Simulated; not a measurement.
# CdS (F-43m): how the settings move a single-point run

Aim: see which settings change the result for CdS (F-43m), by how much, and at what cost.

The COD entry's cell or inner coordinates are ideal or old and differ from later refinements, so a difference from it is no clean test against experiment.

Program: an electronic-structure code. Level of theory: reference: DFT PBE, scalar-relativistic, plane waves, PAW. These are calculated values, not measurements.

2 further runs of the same task are left out: 1 that didn't finish, 1 set aside as unsound or not needed. Runs told in other sessions of the task aren't counted.

### 1 The structure to begin with

Symmetry: F-43m, No. 216, cubic system. Conventional cell: a = 5.927 Å, b = 5.927 Å, c = 5.927 Å, α = 90.00°, β = 90.00°, γ = 90.00°. Cd (site symmetry -43m) has 4 S at 2.57 Å in its first shell of neighbours. S (site symmetry -43m) is surrounded by 4 Cd at 2.57 Å.

Coordinates:

```
Cd S
1.0
     0.00000    2.96335    2.96335
     2.96335    0.00000    2.96335
     2.96335    2.96335    0.00000
Cd S
1 1
Direct
  0.00000 0.00000 0.00000
  0.75000 0.75000 0.75000
```

### 2 Reference

input.yaml

```yaml
crystal:
  lattice:
    - [0.0, 2.9633540252, 2.9633540252]
    - [2.9633540252, 0.0, 2.9633540252]
    - [2.9633540252, 2.9633540252, 0.0]
  atoms:
    - { symbol: Cd, position: [0.0, 0.0, 0.0] }
    - { symbol: S, position: [0.75, 0.75, 0.75] }
basis:
  ecutwfc: 420
  ecutrho_ratio: 4
kpoints:
  mp_grid: { grid: [10, 10, 10] }
hamiltonian:
  xc: pbe
scf:
  occupations: { method: gaussian, width: 0.05 }
output:
  forces: true
  stress: true
  eigenvalues: true
```

On the command line:

```
$ dft run input.yaml --threads 4 --pin off --max-ram 7168MiB --backend cpu --events-out ev --progress --plain --runs-dir out
```

### 3 Variant: same input

Edit input.yaml of step 2 so:

```diff
@@ -20,2 +20 @@
   stress: true
-  eigenvalues: true
```

### 4 Changing settings: scf.algorithm direct_min, accuracy high

Edit input.yaml of step 2 so:

```diff
@@ -17,2 +17,3 @@
   occupations: { method: gaussian, width: 0.05 }
+  algorithm: direct_min
 output:
@@ -20,2 +21,6 @@
   stress: true
-  eigenvalues: true
+  write_density: true
+  write_potential: true
+  elf: true
+  volumetric_format: npy
+accuracy: high
```

### 5 A further run, with the input changed

Edit input.yaml of step 2 so:

```diff
@@ -15,4 +15,6 @@
   xc: pbe
+  pseudopotentials: { kind: paw, source: jth }
 scf:
   occupations: { method: gaussian, width: 0.05 }
+  initial_density: { chi_scale: 0.3 }
 output:
@@ -20,2 +22,2 @@
   stress: true
-  eigenvalues: true
+accuracy: medium
```

### 7 Changed: ecutwfc 350 eV, lower_state_search full, n_extra_bands 8

Edit input.yaml of step 2 so:

```diff
@@ -9,3 +9,3 @@
 basis:
-  ecutwfc: 420
+  ecutwfc: "350 eV"
   ecutrho_ratio: 4
@@ -17,2 +17,4 @@
   occupations: { method: gaussian, width: 0.05 }
+  lower_state_search: full
+  n_extra_bands: 8
 output:
@@ -20,2 +22 @@
   stress: true
-  eigenvalues: true
```

### 8 Variant: xc_grid 2, dispersion d4

Edit input.yaml of step 2 so:

```diff
@@ -11,2 +11,3 @@
   ecutrho_ratio: 4
+  xc_grid: 2
 kpoints:
@@ -15,2 +16,3 @@
   xc: pbe
+  dispersion: d4
 scf:
@@ -20,2 +22 @@
   stress: true
-  eigenvalues: true
```

(Steps that only read results are left out.)

**Question.** What will these runs give? Wanted: for each run, ending; energy change; pressure; gap; force.

**Answer**, as computed:

```
                                                                                      run     ending                                     energy change  pressure (GPa)  gap (eV)  force (eV/Å)  cycles    time
                                                                                reference  converged                                                 0             0.0      1.04          0.00       6   1.1 s
                                                                            1: same input  converged                                      0.0 meV/atom             0.0      1.04          0.00       6     1 s
                                               2: scf.algorithm direct_min, accuracy high  converged                                      0.0 meV/atom             0.0      1.04          0.00       8   3.3 s
3: pseudopotentials.kind paw, pseudopotentials.source jth, chi_scale 0.3, accuracy medium    refused                                                 -               -         -             -       -  0.03 s
                              4: ecutwfc 350 eV, lower_state_search full, n_extra_bands 8  converged                                     +2.4 meV/atom             0.0      1.04          0.00       6    32 s
                                                              5: xc_grid 2, dispersion d4  converged  -297.8 meV/atom (offset of the dispersion model)            -2.0      1.04          0.00       6   1.1 s
```

Times don't compare one to one where runs were asked for different outputs or read a saved state (see the inputs); cycles may leave out searches for a lower state.

Residual by cycle in the longest SCF loop of each run; runs are numbered as in the table. The quantity is the density residual dr2, in eV.

```
cycle  reference   run 1    run 2   run 4   run 5
    1     3.2e-4  3.2e-4   3.5e-4  3.2e-4  3.2e-4
    2     3.6e-5  3.6e-5   6.9e-5  3.9e-5  3.6e-5
    3     3.5e-6  3.5e-6   5.0e-6  3.9e-6  3.5e-6
    4     3.5e-7  3.5e-7   8.7e-8  4.0e-7  3.5e-7
    5     1.5e-8  1.5e-8   3.0e-9  2.0e-8  1.5e-8
    6     1.7e-9  1.7e-9  3.3e-10  2.3e-9  1.7e-9
    7          -       -  1.4e-11       -       -
    8          -       -  9.4e-13       -       -
```

Of the converged runs whose energies compare with the reference's, «ecutwfc 350 eV, lower_state_search full, n_extra_bands 8» moves the energy most (+2.4 meV/atom). Run 4 ran under the cutoff that the potentials recommend, as the log warns, so basis error is mixed into its values. 1 of the 5 altered inputs did not end normally.

These are semilocal Kohn-Sham gaps, which aren't the measured quantity. Such gaps usually fall short of the measured ones.
